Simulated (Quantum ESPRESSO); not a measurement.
# TiAu (P-6m2) in Quantum ESPRESSO: notebook

The runs below take TiAu through band structure, single point, equation of state, with PBEsol, LDA.

Everything below comes from runs of Quantum ESPRESSO 7.5. Logs are shortened: lines on timing, memory, paths and dates and some standing lists are left out, and cuts for length are marked.

**1. Starting point**

It takes space group P-6m2 (No. 187, hexagonal). Conventional cell: a = 2.986 Å, b = 2.986 Å, c = 4.554 Å, α = 90.00°, β = 90.00°, γ = 120.00°. Au (site symmetry -6m2) is surrounded by 6 Ti at 2.86 Å and 6 Au at 2.99 Å. Around Ti (site symmetry -6m2) lie 6 Au at 2.86 Å and 6 Ti at 2.99 Å.

Measurements of this composition are mostly on another form, of space group No. 51.

**2. Band structure, PBEsol**

The input, pw.in:

```
&CONTROL
  calculation = 'scf'
  prefix = 'pwscf'
  outdir = './tmp'
  pseudo_dir = './pseudo'
  tprnfor = .true.
  tstress = .true.
  disk_io = 'low'
/
&SYSTEM
  ibrav = 0
  celldm(1) = 8
  nat = 2
  ntyp = 2
  ecutwfc = 45
  ecutrho = 360
  nbnd = 18
  occupations = 'smearing'
  smearing = 'fd'
  degauss = 0.00367493
/
&ELECTRONS
  conv_thr = 4d-10
  electron_maxstep = 120
  mixing_beta = 0.5
/
ATOMIC_SPECIES
Au   196.9666 au_pbesol_v1.uspp.F.UPF
Ti    47.8670 ti_pbesol_v1.4.uspp.F.UPF
CELL_PARAMETERS alat
  0.7054526975717   0.0000000000000   0.0000000000000
 -0.3527263487859   0.6109399572609   0.0000000000000
  0.0000000000000   0.0000000000000   1.0757308483270
ATOMIC_POSITIONS crystal
Au     0.3333333333    0.6666666667    0.5000000000
Ti     0.0000000000    0.0000000000    0.0000000000
K_POINTS automatic
10 10 6 0 0 0
```

The input, bands.in:

```
&CONTROL
  calculation = 'bands'
  prefix = 'pwscf'
  outdir = './tmp'
  pseudo_dir = './pseudo'
  disk_io = 'low'
  verbosity = 'high'
/
&SYSTEM
  ibrav = 0
  celldm(1) = 8
  nat = 2
  ntyp = 2
  ecutwfc = 45
  ecutrho = 360
  nbnd = 18
  occupations = 'smearing'
  smearing = 'fd'
  degauss = 0.00367493
/
&ELECTRONS
  conv_thr = 1d-08
  electron_maxstep = 120
  mixing_beta = 0.5
  diago_full_acc = .true.
  startingwfc = 'random'
/
ATOMIC_SPECIES
Au   196.9666 au_pbesol_v1.uspp.F.UPF
Ti    47.8670 ti_pbesol_v1.4.uspp.F.UPF
CELL_PARAMETERS alat
  0.7054526975717   0.0000000000000   0.0000000000000
 -0.3527263487859   0.6109399572609   0.0000000000000
  0.0000000000000   0.0000000000000   1.0757308483270
ATOMIC_POSITIONS crystal
Au     0.3333333333    0.6666666667    0.5000000000
Ti     0.0000000000    0.0000000000    0.0000000000
K_POINTS crystal
60
 0.0000000000  0.0000000000  0.0000000000 1
 0.0714285714  0.0000000000  0.0000000000 1
 0.1428571429  0.0000000000  0.0000000000 1
 0.2142857143  0.0000000000  0.0000000000 1
 0.2857142857  0.0000000000  0.0000000000 1
 0.3571428571  0.0000000000  0.0000000000 1
 0.4285714286  0.0000000000  0.0000000000 1
 0.5000000000  0.0000000000  0.0000000000 1
 0.4583333333  0.0833333333  0.0000000000 1
 0.4166666667  0.1666666667  0.0000000000 1
 0.3750000000  0.2500000000  0.0000000000 1
 0.3333333333  0.3333333333  0.0000000000 1
 0.2962962963  0.2962962963  0.0000000000 1
 0.2592592593  0.2592592593  0.0000000000 1
 0.2222222222  0.2222222222  0.0000000000 1
 0.1851851852  0.1851851852  0.0000000000 1
 0.1481481481  0.1481481481  0.0000000000 1
 0.1111111111  0.1111111111  0.0000000000 1
 0.0740740741  0.0740740741  0.0000000000 1
 0.0370370370  0.0370370370  0.0000000000 1
 0.0000000000  0.0000000000  0.0000000000 1
 0.0000000000  0.0000000000  0.1250000000 1
 0.0000000000  0.0000000000  0.2500000000 1
 0.0000000000  0.0000000000  0.3750000000 1
 0.0000000000  0.0000000000  0.5000000000 1
 0.0625000000  0.0000000000  0.5000000000 1
 0.1250000000  0.0000000000  0.5000000000 1
 0.1875000000  0.0000000000  0.5000000000 1
 0.2500000000  0.0000000000  0.5000000000 1
 0.3125000000  0.0000000000  0.5000000000 1
 0.3750000000  0.0000000000  0.5000000000 1
 0.4375000000  0.0000000000  0.5000000000 1
 0.5000000000  0.0000000000  0.5000000000 1
 0.4666666667  0.0666666667  0.5000000000 1
 0.4333333333  0.1333333333  0.5000000000 1
 0.4000000000  0.2000000000  0.5000000000 1
 0.3666666667  0.2666666667  0.5000000000 1
 0.3333333333  0.3333333333  0.5000000000 1
 0.3030303030  0.3030303030  0.5000000000 1
 0.2727272727  0.2727272727  0.5000000000 1
 0.2424242424  0.2424242424  0.5000000000 1
 0.2121212121  0.2121212121  0.5000000000 1
 0.1818181818  0.1818181818  0.5000000000 1
 0.1515151515  0.1515151515  0.5000000000 1
 0.1212121212  0.1212121212  0.5000000000 1
 0.0909090909  0.0909090909  0.5000000000 1
 0.0606060606  0.0606060606  0.5000000000 1
 0.0303030303  0.0303030303  0.5000000000 1
 0.0000000000  0.0000000000  0.5000000000 1
 0.5000000000  0.0000000000  0.5000000000 1
 0.5000000000  0.0000000000  0.4000000000 1
 0.5000000000  0.0000000000  0.3000000000 1
 0.5000000000  0.0000000000  0.2000000000 1
 0.5000000000  0.0000000000  0.1000000000 1
 0.5000000000  0.0000000000  0.0000000000 1
 0.3333333333  0.3333333333  0.0000000000 1
 0.3333333333  0.3333333333  0.1250000000 1
 0.3333333333  0.3333333333  0.2500000000 1
 0.3333333333  0.3333333333  0.3750000000 1
 0.3333333333  0.3333333333  0.5000000000 1
```

Potentials or basis: GBRV 1.5 PBEsol.

On the command line:

```sh
> OMP_NUM_THREADS=1 mpirun -n 2 pw.x -nk 2 -in pw.in > pw.out
> OMP_NUM_THREADS=1 mpirun -n 2 pw.x -nk 2 -in bands.in > bands.out
```

pw.out:

```text
This program is part of the open-source Quantum ESPRESSO suite
     for quantum simulation of materials; please cite
[... 6 lines left out ...]
     using ibrav=0 with symmetry is DISCOURAGED, use correct ibrav instead

     K-points division:     npool     =       2
     Subspace diagonalization in iterative solution of the eigenvalue problem:
     a serial algorithm will be used

     G-vector sticks info
     --------------------
     sticks:   dense  smooth     PW     G-vecs:    dense   smooth      PW
     Sum         793     385    121                27315     9637    1701

     Using Slab Decomposition

     bravais-lattice index     =            0
     lattice parameter (alat)  =       8.0000  a.u.
     unit-cell volume          =     237.3778 (a.u.)^3
     number of atoms/cell      =            2
     number of atomic types    =            2
     number of electrons       =        23.00
     number of Kohn-Sham states=           18
     kinetic-energy cutoff     =      45.0000  Ry
     charge density cutoff     =     360.0000  Ry
     scf convergence threshold =      4.0E-10
     mixing beta               =       0.5000
     number of iterations used =            8  plain     mixing
     Exchange-correlation= SLA  PW   PSX  PSC
                           (   1   4  10   8   0   0   0)

     celldm(1)=   8.000000  celldm(2)=   0.000000  celldm(3)=   0.000000
     celldm(4)=   0.000000  celldm(5)=   0.000000  celldm(6)=   0.000000

     crystal axes: (cart. coord. in units of alat)
               a(1) = (   0.705453   0.000000   0.000000 )
               a(2) = (  -0.352726   0.610940   0.000000 )
               a(3) = (   0.000000   0.000000   1.075731 )

     reciprocal axes: (cart. coord. in units 2 pi/alat)
               b(1) = (  1.417529  0.818411 -0.000000 )
               b(2) = (  0.000000  1.636822  0.000000 )
               b(3) = (  0.000000 -0.000000  0.929601 )

     PseudoPot. # 1 for Au read from file:
     au_pbesol_v1.uspp.F.UPF
     Pseudo is Ultrasoft + core correction, Zval = 11.0
     Generated by new atomic code, or converted to UPF format
     Using radial grid of  985 points,  7 beta functions with:
                l(1) =   0
                l(2) =   0
                l(3) =   1
                l(4) =   1
                l(5) =   2
                l(6) =   2
                l(7) =   3
     Q(r) pseudized with  6 coefficients,  rinner =    1.900   1.900   1.900
                                                       1.900   1.900   1.900
                                                       1.900

     PseudoPot. # 2 for Ti read from file:
     ti_pbesol_v1.4.uspp.F.UPF
     Pseudo is Ultrasoft + core correction, Zval = 12.0
     Generated by new atomic code, or converted to UPF format
     Using radial grid of  851 points,  6 beta functions with:
                l(1) =   0
                l(2) =   0
                l(3) =   1
                l(4) =   1
                l(5) =   2
                l(6) =   2
     Q(r) pseudized with  6 coefficients,  rinner =    1.000   1.000   1.000
                                                       1.000   1.000

     atomic species   valence    mass     pseudopotential
     Au               11.00   196.96660     Au( 1.00)
     Ti               12.00    47.86700     Ti( 1.00)

     12 Sym. Ops. (no inversion) found

   Cartesian axes

     site n.     atom                  positions (alat units)
         1        Au     tau(   1) = (  -0.0000000   0.4072933   0.5378654  )
         2        Ti     tau(   2) = (   0.0000000   0.0000000   0.0000000  )

     number of k points=    56  Fermi-Dirac smearing, width (Ry)=  0.0037
                       cart. coord. in units 2pi/alat
        k(    1) = (   0.0000000   0.0000000   0.0000000), wk =   0.0033333
        k(    2) = (   0.0000000   0.0000000   0.1549334), wk =   0.0066667
        k(    3) = (   0.0000000   0.0000000   0.3098669), wk =   0.0066667
        k(    4) = (   0.0000000   0.0000000  -0.4648003), wk =   0.0033333
[... 47 lines left out ...]

     iteration # 17     ecut=    45.00 Ry     beta= 0.50
     Davidson diagonalization with overlap
     ethr =  2.26E-11,  avg # of iterations =  2.9

     negative rho (up, down):  5.327E-04 0.000E+00

     End of self-consistent calculation

          k = 0.0000 0.0000 0.0000 (  1183 PWs)   bands (ev):

   -42.6514 -19.1051 -18.7311 -18.7311   5.5375   8.0751   9.4604   9.4604
    10.4028  10.4028  13.2124  14.2396  14.9668  14.9668  16.3504  16.3504
    20.5797  28.0783

          k = 0.0000 0.0000 0.1549 (  1195 PWs)   bands (ev):

   -42.6513 -19.1078 -18.7312 -18.7312   5.7234   8.1748   9.4447   9.4447
    10.3962  10.3962  12.3817  14.1782  15.0200  15.0200  16.3595  16.3595
    21.7521  27.8271

          k = 0.0000 0.0000 0.3099 (  1200 PWs)   bands (ev):

   -42.6510 -19.1133 -18.7312 -18.7312   6.1479   8.5371   9.4165   9.4165
    10.3777  10.3777  10.7912  14.0692  15.1513  15.1513  16.3518  16.3518
    24.3187  27.5558
[... 91 lines left out ...]
          k = 0.0000 0.6547 0.3099 (  1208 PWs)   bands (ev):

   -42.5974 -19.0922 -19.0547 -18.8159   7.7158   8.2958   9.2699  10.0522
    11.3124  11.3375  12.8120  14.3430  15.3342  15.7874  17.0306  17.1270
    19.9118  23.0845

          k = 0.0000 0.6547-0.4648 (  1198 PWs)   bands (ev):

   -42.5974 -19.0915 -19.0550 -18.8161   7.7623   8.2098   9.3165  10.1079
    11.3047  11.5725  12.6307  14.5929  15.3843  15.6162  16.3729  17.0364
    19.9662  22.8346

          k = 0.0000-0.8184 0.0000 (  1208 PWs)   bands (ev):

   -42.5917 -19.1313 -19.0485 -18.8240   7.6174   8.4437   9.0864   9.8502
    11.5777  11.9246  13.4828  13.7239  14.7803  16.3727  17.2727  18.2972
    21.3372  22.4940

          k = 0.0000-0.8184 0.1549 (  1194 PWs)   bands (ev):

   -42.5917 -19.1307 -19.0485 -18.8243   7.6246   8.3375   9.2053   9.9041
    11.5762  11.9393  13.5277  13.8816  14.8093  16.1400  17.2766  17.9252
    20.4592  22.3202

          k = 0.0000-0.8184 0.3099 (  1214 PWs)   bands (ev):

   -42.5917 -19.1293 -19.0485 -18.8247   7.6575   8.1876   9.3052  10.0187
    11.5720  12.2458  13.2535  14.3904  14.9221  15.7135  17.1274  17.2809
    19.3366  21.9560

          k = 0.0000-0.8184-0.4648 (  1208 PWs)   bands (ev):

   -42.5917 -19.1286 -19.0485 -18.8250   7.6935   8.1076   9.3209  10.0800
    11.5693  12.6588  12.9373  14.6564  14.9526  15.5138  16.7471  17.2823
    18.8321  21.8274

          k = 0.1418 0.2455 0.0000 (  1190 PWs)   bands (ev):

   -42.6355 -19.0900 -18.8377 -18.7591   6.3788   8.4199   9.1494   9.7411
     9.9842  10.2271  13.6371  13.9625  14.6077  15.4939  16.3424  17.8420
    20.5474  26.4148

          k = 0.1418 0.2455 0.1549 (  1201 PWs)   bands (ev):

   -42.6354 -19.0920 -18.8375 -18.7592   6.5514   8.5002   9.1459   9.6945
     9.9650  10.2452  12.7990  14.3160  14.6864  15.5291  16.3092  17.1748
    21.9393  26.5641

          k = 0.1418 0.2455 0.3099 (  1211 PWs)   bands (ev):
[... 167 lines left out ...]
          k = 0.4253 0.7366 0.3099 (  1233 PWs)   bands (ev):

   -42.5854 -19.0425 -19.0416 -18.9666   8.6541   9.0386   9.1203   9.3717
     9.5871  13.4756  13.6681  14.0141  14.7359  15.8638  17.8395  18.8017
    20.1911  20.8636

          k = 0.4253 0.7366-0.4648 (  1220 PWs)   bands (ev):

   -42.5854 -19.0421 -19.0414 -18.9665   8.6355   9.0763   9.1496   9.4080
     9.6125  13.4560  13.4899  14.0424  14.4587  16.2501  17.6332  19.5363
    19.6209  21.0883

     the Fermi energy is    14.1540 ev

!    total energy              =    -233.91860558 Ry
     estimated scf accuracy    <          2.8E-10 Ry
     smearing contrib. (-TS)   =      -0.00202342 Ry
     internal energy E=F+TS    =    -233.91658216 Ry

     The total energy is F=E-TS. E is the sum of the following terms:
     one-electron contribution =     -31.85618413 Ry
     hartree contribution      =      33.16588249 Ry
     xc contribution           =     -79.75359932 Ry
     ewald contribution        =    -155.47268120 Ry

     convergence has been achieved in  17 iterations

     negative rho (up, down):  5.327E-04 0.000E+00

     Forces acting on atoms (cartesian axes, Ry/au):

     atom    1 type  1   force =     0.00000000    0.00000000    0.00000000
     atom    2 type  2   force =     0.00000000    0.00000000    0.00000000

     Total force =     0.000000     Total SCF correction =     0.000000

     Computing stress (Cartesian axis) and pressure

     negative rho (up, down):  5.327E-04 0.000E+00
          total   stress  (Ry/bohr**3)                   (kbar)     P=      -74.96
  -0.00049906  -0.00000000   0.00000000          -73.41       -0.00        0.00
  -0.00000000  -0.00049906   0.00000000           -0.00      -73.41        0.00
   0.00000000   0.00000000  -0.00053053            0.00        0.00      -78.04

=------------------------------------------------------------------------------=
   JOB DONE.
=------------------------------------------------------------------------------=
```

Run time: 27 s. Hardware: 2 MPI ranks of Arm Neoverse V2, shared host; peak memory 0.3 GiB.

Results:

| Quantity | Value |
| --- | --- |
| Free energy | -3182.6248 eV |
| Pressure | -7.5 GPa |
| Band gap on the k mesh | none (metal or under the smearing width) |

Levels at the corners of the path, in eV from the Fermi level:
```
point  band 10  band 11  band 12  band 13  band 14  band 15
    Γ    -3.75    -0.94     0.09     0.81     0.81     2.20
    M    -2.23    -0.67    -0.43     0.63     2.22     3.12
    K    -0.22    -0.18    -0.08     1.10     1.58     3.02
    Γ    -3.75    -0.94     0.09     0.81     0.81     2.20
    A    -3.79    -3.79    -0.14     1.08     1.08     2.18
    L    -1.50    -1.22     0.50     0.80     1.36     2.59
    H    -0.61    -0.59    -0.27     0.33     2.09     4.11
    A    -3.79    -3.79    -0.14     1.08     1.08     2.18
    L    -1.50    -1.22     0.50     0.80     1.36     2.59
    M    -2.23    -0.67    -0.43     0.63     2.22     3.12
    K    -0.22    -0.18    -0.08     1.10     1.58     3.02
    H    -0.61    -0.59    -0.27     0.33     2.09     4.11
```

Caveat: spin-orbit coupling is left out, which moves the levels of the heavy elements.

**3. Single point, LDA, 16.53 Å³/atom**

The input, pw.in:

```
&CONTROL
  calculation = 'scf'
  prefix = 'pwscf'
  outdir = './tmp'
  pseudo_dir = './pseudo'
  tprnfor = .true.
  tstress = .true.
  disk_io = 'nowf'
/
&SYSTEM
  ibrav = 0
  nat = 2
  ntyp = 2
  ecutwfc = 45
  ecutrho = 360
  nbnd = 18
  occupations = 'smearing'
  smearing = 'fd'
  degauss = 0.00367493
/
&ELECTRONS
  conv_thr = 4d-10
  electron_maxstep = 120
  mixing_beta = 0.5
/
ATOMIC_SPECIES
Au   196.9666 au_lda_v1.uspp.F.UPF
Ti    47.8670 ti_lda_v1.4.uspp.F.UPF
CELL_PARAMETERS angstrom
   2.9255103325    0.0000000000    0.0000000000
  -1.4627551662    2.5335662670    0.0000000000
   0.0000000000    0.0000000000    4.4610527716
ATOMIC_POSITIONS crystal
Au     0.3333333333    0.6666666667    0.5000000000
Ti     0.0000000000    0.0000000000    0.0000000000
K_POINTS automatic
10 10 6 0 0 0
```

Potentials or basis: GBRV 1.5 LDA.

On the command line:

```sh
> OMP_NUM_THREADS=1 mpirun -n 2 pw.x -nk 2 -in pw.in > pw.out
```

Run time: 18 s. Hardware: 2 MPI ranks of Arm Neoverse V2, shared host; peak memory 0.28 GiB.

Results (log left out):

```
Free energy            : -3186.2644 eV
Pressure               : -3.9 GPa
Band gap on the k mesh : none (metal or under the smearing width)
```

**4. Single point, LDA, 16.88 Å³/atom**

Changes to pw.in since step 3:

```diff
@@ -29,5 +29,5 @@
 CELL_PARAMETERS angstrom
-   2.9255103325    0.0000000000    0.0000000000
-  -1.4627551662    2.5335662670    0.0000000000
-   0.0000000000    0.0000000000    4.4610527716
+   2.9461131967    0.0000000000    0.0000000000
+  -1.4730565984    2.5514088708    0.0000000000
+   0.0000000000    0.0000000000    4.4924696713
 ATOMIC_POSITIONS crystal
```

On the command line:

```sh
> OMP_NUM_THREADS=1 mpirun -n 2 pw.x -nk 2 -in pw.in > pw.out
```

Run time: 21 s. Hardware: 2 MPI ranks of Arm Neoverse V2, shared host; peak memory 0.28 GiB.

The run converged. Its results:

```yaml
Free_energy: -3186.2413 eV
Pressure: -6.8 GPa
Band_gap_on_the_k_mesh: none (metal or under the smearing width)
```

**5. Single point, LDA, 17.24 Å³/atom**

Changes to pw.in since step 4:

```diff
@@ -29,5 +29,5 @@
 CELL_PARAMETERS angstrom
-   2.9461131967    0.0000000000    0.0000000000
-  -1.4730565984    2.5514088708    0.0000000000
-   0.0000000000    0.0000000000    4.4924696713
+   2.9664318609    0.0000000000    0.0000000000
+  -1.4832159304    2.5690053501    0.0000000000
+   0.0000000000    0.0000000000    4.5234531999
 ATOMIC_POSITIONS crystal
```

On the command line:

```sh
> OMP_NUM_THREADS=1 mpirun -n 2 pw.x -nk 2 -in pw.in > pw.out
```

Wall time 19 s (2 MPI ranks of Arm Neoverse V2, shared host); peak memory 0.28 GiB.

It converged, with:

| Item | Value |
| --- | --- |
| Free energy | -3186.2062 eV |
| Pressure | -9.3 GPa |
| Band gap on the k mesh | none (metal or under the smearing width) |

**6. Single point, LDA, 17.59 Å³/atom**

Changes to pw.in since step 5:

```diff
@@ -29,5 +29,5 @@
 CELL_PARAMETERS angstrom
-   2.9664318609    0.0000000000    0.0000000000
-  -1.4832159304    2.5690053501    0.0000000000
-   0.0000000000    0.0000000000    4.5234531999
+   2.9864759274    0.0000000000    0.0000000000
+  -1.4932379637    2.5863640209    0.0000000000
+   0.0000000000    0.0000000000    4.5540180000
 ATOMIC_POSITIONS crystal
```

Potentials or basis: GBRV 1.5 LDA.

On the command line:

```sh
> OMP_NUM_THREADS=1 mpirun -n 2 pw.x -nk 2 -in pw.in > pw.out
```

Run time: 19 s. Hardware: 2 MPI ranks of Arm Neoverse V2, shared host; peak memory 0.28 GiB.

The run converged. Its results:

* Free energy: -3186.1605 eV
* Pressure: -11.6 GPa
* Band gap on the k mesh: none (metal or under the smearing width)

**7. Single point, LDA, 17.94 Å³/atom**

Changes to pw.in since step 6:

```diff
@@ -29,5 +29,5 @@
 CELL_PARAMETERS angstrom
-   2.9864759274    0.0000000000    0.0000000000
-  -1.4932379637    2.5863640209    0.0000000000
-   0.0000000000    0.0000000000    4.5540180000
+   3.0062544901    0.0000000000    0.0000000000
+  -1.5031272450    2.6034927586    0.0000000000
+   0.0000000000    0.0000000000    4.5841779385
 ATOMIC_POSITIONS crystal
```

On the command line:

```sh
> OMP_NUM_THREADS=1 mpirun -n 2 pw.x -nk 2 -in pw.in > pw.out
```

Wall time 19 s (2 MPI ranks of Arm Neoverse V2, shared host); peak memory 0.3 GiB.

It converged, with:

```
Free energy            : -3186.1056 eV
Pressure               : -13.5 GPa
Band gap on the k mesh : none (metal or under the smearing width)
```

**8. Single point, LDA, 18.29 Å³/atom**

Changes to pw.in since step 7:

```diff
@@ -29,5 +29,5 @@
 CELL_PARAMETERS angstrom
-   3.0062544901    0.0000000000    0.0000000000
-  -1.5031272450    2.6034927586    0.0000000000
-   0.0000000000    0.0000000000    4.5841779385
+   3.0257761701    0.0000000000    0.0000000000
+  -1.5128880851    2.6203990295    0.0000000000
+   0.0000000000    0.0000000000    4.6139461619
 ATOMIC_POSITIONS crystal
```

On the command line:

```sh
> OMP_NUM_THREADS=1 mpirun -n 2 pw.x -nk 2 -in pw.in > pw.out
```

Run time: 18 s. Hardware: 2 MPI ranks of Arm Neoverse V2, shared host; peak memory 0.3 GiB.

It converged, with:

| Item | Value |
| --- | --- |
| Free energy | -3186.0426 eV |
| Pressure | -15.3 GPa |
| Band gap on the k mesh | none (metal or under the smearing width) |

**9. Single point, LDA, 18.64 Å³/atom**

Changes to pw.in since step 8:

```diff
@@ -29,5 +29,5 @@
 CELL_PARAMETERS angstrom
-   3.0257761701    0.0000000000    0.0000000000
-  -1.5128880851    2.6203990295    0.0000000000
-   0.0000000000    0.0000000000    4.6139461619
+   3.0450491494    0.0000000000    0.0000000000
+  -1.5225245747    2.6370899192    0.0000000000
+   0.0000000000    0.0000000000    4.6433351463
 ATOMIC_POSITIONS crystal
```

Potentials or basis: GBRV 1.5 LDA.

On the command line:

```sh
> OMP_NUM_THREADS=1 mpirun -n 2 pw.x -nk 2 -in pw.in > pw.out
```

Wall time 18 s (2 MPI ranks of Arm Neoverse V2, shared host); peak memory 0.3 GiB.

Results (log left out):

| Item | Value |
| --- | --- |
| Free energy | -3185.9726 eV |
| Pressure | -16.8 GPa |
| Band gap on the k mesh | none (metal or under the smearing width) |

**10. Equation of state, LDA**

Potentials or basis: GBRV 1.5 LDA.

No new run: the results of the series are fitted here.

Results:

```
Equilibrium volume                        : 16.14 Å³/atom (rough: see the caveat)
Bulk modulus at fixed shape and positions : 166 GPa (rough)
```

Energy against volume, from the lowest point:
```csv
volume (Å³/atom),energy (meV/atom)
16.533,0.00
16.884,11.54
17.236,29.13
17.588,51.96
17.940,79.42
18.291,110.90
18.643,145.91
```

Caveat: the minimum lies near or beyond the end of the volumes run; the cell was scaled at fixed shape and fractional positions, which overstates the stiffness of a crystal with free parameters, most of all of layers and chains.
